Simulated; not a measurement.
# A run on Ta2Si that went wrong

The input below was meant for crystalline Ta2Si, with PBEsol, plane waves and PAW.

```yaml
crystal:
  lattice:
    - [-3.0877629443, 3.0877629443, 2.5236412193]
    - [3.0877629443, -3.0877629443, 2.5236412193]
    - [3.0877629443, 3.0877629443, -2.5236412193]
  atoms:
    - { symbol: Ta, position: [2.0775, 1.0103, 2.5236] }
    - { symbol: Ta, position: [-1.0103, 2.0775, 2.5236] }
    - { symbol: Ta, position: [1.0103, 2.0775, 0.0] }
    - { symbol: Ta, position: [4.098, 1.0103, 0.0] }
    - { symbol: Si, position: [0.0, 0.0, 1.2618] }
    - { symbol: Si, position: [0.0, 0.0, 3.7855] }
basis:
  ecutwfc: 420
kpoints:
  mp_grid: { grid: [6, 6, 6] }
hamiltonian:
  xc: pbesol
scf:
  occupations: { method: gaussian, width: 0.1 }
  max_iter: 51
output:
  forces: true
  stress: true
  eigenvalues: true
```

Command:

```bash
dft run input.yaml --threads 1 --pin off --max-ram 2560MiB --backend cpu --events-out ev --progress --plain --runs-dir out
```

The program printed (HF is the Harris–Foulkes energy, dr2 the density residual in eV):

```text
Pseudopotential: Ta, paw, valence charge 13, recommended cutoff 420 eV (normal)
Pseudopotential: Si, paw, valence charge 4, recommended cutoff 420 eV (normal)
Crystal: 6 atoms, lattice volume = 96.244 Å³
Basis set: ecut = 420 eV, 1945 PW (Γ), exchange–correlation on 72×72×72 points (8 copies of the dense FFT grid, shifted against one another)
Bands: 36, of which v1, the nominal top of the filled ones, is band 30 counted from 1 (29 counted from 0)
Symmetry: 1 space group operations
Space group: P1 (ITA 1), of the structure as read, at distance tolerance 4.6e-5 Å
k-points: 112 of 216 (time reversal used)
PAW frozen core: Ta, regenerated for the run's functional, and the local potential with it (the file was generated under x = pbe(κ = 0.804, μ = 0.2195), c = pbe(β = 0.0667))
PAW frozen core: Si, regenerated for the run's functional, and the local potential with it (the file was generated under x = pbe(κ = 0.804, μ = 0.2195), c = pbe(β = 0.0667))
Initial density: superposition of atomic densities, corrected by the library's trained network
SCF iter   1: HF=-94360.154577 eV  Δρ=7.14e0  dr2=7.97e4
SCF iter   2: HF=-47640.399989 eV  Δρ=3.50e0  dr2=1.39e4
SCF iter   3: HF=-39522.937296 eV  Δρ=1.48e0  dr2=3.80e3
SCF iter   4: HF=-38487.922915 eV  Δρ=8.24e-1  dr2=1.38e3
   ...
SCF iter  13: HF=-38098.095570 eV  Δρ=4.03e-5  dr2=1.96e-6
SCF iter  14: HF=-38098.095570 eV  Δρ=1.72e-5  dr2=5.16e-7
SCF iter  15: F=-38098.095570 eV  HF=-38098.095570 eV  Δρ=4.35e-6  dr2=1.74e-8
SCF 1 converged in 15 iterations: F = -38098.095570 eV  dr2 = 1.74e-8
SCF converged after 15 iterations
Free energy (F): -38098.095570 eV
E sigma→0 (E₀):  -38098.090920 eV
Entropy (-TS):   -0.009299 eV (-1.550 meV/atom)
Fermi energy:    16.183666 eV
--- Forces (eV/Å), atoms counted from 1 ---
  atom   1  Ta -2856.18996163  2970.89666692   298.82753785
  atom   2  Ta  2959.36640566 -2874.42271541  -327.48934722
  atom   3  Ta  3142.40807254 -2780.80348913  -378.95388341
  atom   4  Ta -2808.23800874  3142.85313204   264.97575501
  atom   5  Si  -105.56809554  -104.29629989    25.45463163
  atom   6  Si  -331.77820378  -354.22723885   117.18569933
--- Stress (GPa, compression-positive) ---
     5534.677250   -3808.365260   -1042.805637
    -3808.365264    5589.698192     -39.446347
    -1042.805629     -39.446340     439.689594
  P = ⅓ Tr σ = 3854.6883 GPa (38546.883 kbar)
```

**Question.** What is the cause?
A. A functional's name that the program doesn't know
B. A Hubbard U on a species that isn't in the cell
C. Lattice vectors converted from bohr twice
D. A key that the program doesn't know
E. Cartesian positions typed as fractional ones

**Answer.** E. The positions, taken modulo the cell, no longer form the crystal. The cure is fractional positions.

Mended input, as a difference (which also takes the mesh and iteration limit of the reference run):

```diff
 crystal:
   atoms:
-    - { symbol: Ta, position: [2.0775, 1.0103, 2.5236] }
-    - { symbol: Ta, position: [-1.0103, 2.0775, 2.5236] }
-    - { symbol: Ta, position: [1.0103, 2.0775, 0.0] }
-    - { symbol: Ta, position: [4.098, 1.0103, 0.0] }
-    - { symbol: Si, position: [0.0, 0.0, 1.2618] }
-    - { symbol: Si, position: [0.0, 0.0, 3.7855] }
+    - { symbol: Ta, position: [0.66359321, 0.83640679, 0.5] }
+    - { symbol: Ta, position: [0.83640679, 0.33640679, 0.17281358] }
+    - { symbol: Ta, position: [0.33640679, 0.16359321, 0.5] }
+    - { symbol: Ta, position: [0.16359321, 0.66359321, 0.82718642] }
+    - { symbol: Si, position: [0.25, 0.25, 0.0] }
+    - { symbol: Si, position: [0.75, 0.75, 0.0] }
 kpoints:
-  mp_grid: { grid: [6, 6, 6] }
+  mp_grid: { grid: [10, 10, 10] }
 scf:
-  max_iter: 51
```

The mended run converges, with a pressure of -3.11 GPa, a largest force of 0.060 eV/Å, no gap. The faulty run's energy lay 396 eV per atom higher.

Time of the mended run: 40 s on 1 thread of Intel(R) Xeon(R) Processor @ 2.50GHz (Skylake/Cascade Lake), on a shared host, peak memory 0.54 GiB.